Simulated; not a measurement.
**Two states of CrF3**

```xyz
8
Lattice="2.4252 1.4002 4.4028 -2.4252 1.4002 4.4028 0.0000 -2.8003 4.4028" Properties=species:S:1:pos:R:3 pbc="T T T"
Cr    0.0000    0.0000    0.0000
Cr    0.0000    0.0000    6.6042
F     0.6490    1.4002    7.7050
F    -1.5371   -0.1381    7.7050
F     0.8881   -1.2621    7.7050
F    -0.6490   -1.4002    5.5035
F     1.5371    0.1381    5.5035
F    -0.8881    1.2621    5.5035
```

Single point with r2SCAN. Cutoff 500 eV, PAW datasets, 5×5×5 Γ-centred k mesh, cold filling (width 0.1017 eV).

State A: Cr1 up, Cr2 up (collinear spin). State B: Cr1 down, Cr2 up (collinear spin).

Question: Which state is lower, and how do they differ?

Answer: State B is lower by 3.2 meV an atom at zero smearing.

```json
{"state": "A", "free energy (meV/atom)": "3.2", "largest moment in a small sphere (μB)": "2.40", "net moment (μB/cell)": "6.00", "gap on mesh (eV)": "2.42", "pressure (GPa)": "3.8", "largest force (eV/Å)": "0.15"}
{"state": "B", "free energy (meV/atom)": "0.0", "largest moment in a small sphere (μB)": "2.36", "net moment (μB/cell)": "0.00", "gap on mesh (eV)": "3.06", "pressure (GPa)": "3.3", "largest force (eV/Å)": "0.10"}
```

Origin: a database entry at a rescaled volume. Caveats: an odd or shifted mesh can miss the band edges, so this level's true gap may be smaller.

Run times: of two timed runs behind this (inputs of 8 atoms), the shorter needed 72 s of wall time and the longer 3.5 min, on one thread (processor not recorded). The program was a development build.
